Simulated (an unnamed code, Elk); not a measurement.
Hf: a sweep of one setting

```
Hf
1.0
    -1.76749    1.76749    1.76749
     1.76749   -1.76749    1.76749
     1.76749    1.76749   -1.76749
Hf
1
Direct
  0.00000 0.00000 0.00000
```

The conventional cell has a = 3.535 Å, b = 3.535 Å, c = 3.535 Å, α = 90.00°, β = 90.00°, γ = 90.00°. Hf (atom 1) has 8 Hf at 3.06 Å as nearest neighbours.

The cell is the one relaxed in the Materials Project (mp-100), not relaxed further here; entries there can be hypothetical.

Spin–orbit coupling is left out, though it moves levels of the heavy atoms by tenths of an eV or more.

Sphere radii of the base run: Hf 2.67 bohr.

These are results of DFT, PBE, all-electron APW+lo, Dirac cores, scalar-relativistic bands in Elk 11.2.3 with local patches, not measurements.

Numerical set-up: a Γ-centred 13×13×13 k mesh, Fermi–Dirac smearing of 0.0816 eV, R·Kmax = 8 on the mean sphere radius, lmax = 10, no spin polarisation; the unnamed code's LAPW agrees with Elk's plain run of this crystal in finding no gap (where the two part, Elk's levels and gaps are left out). One setting is then changed at a time.

| k mesh | free energy less the base's (meV/atom) | Hf 1s below the Fermi level (eV) | charge in the sphere of Hf (e) | loops | basis size at Γ |
| --- | --- | --- | --- | --- | --- |
| 13×13×13 (base) | 0.0 | 65196.82 | 70.128 | 16 | 113 |
| 6×6×6 | ? | 65196.87 | 70.124 | 16 | 113 |
| 18×18×18 | ? | 65196.82 | 70.128 | 16 | 113 |

Q: Fill in "free energy less the base's (meV/atom)" for the row "18×18×18".

A: -0.6.

Q: Fill in "free energy less the base's (meV/atom)" for the row "6×6×6".

A: 21.6.

Wall-clock: unnamed code, 14 s, on one thread (processor not recorded). The unnamed code was a development build.
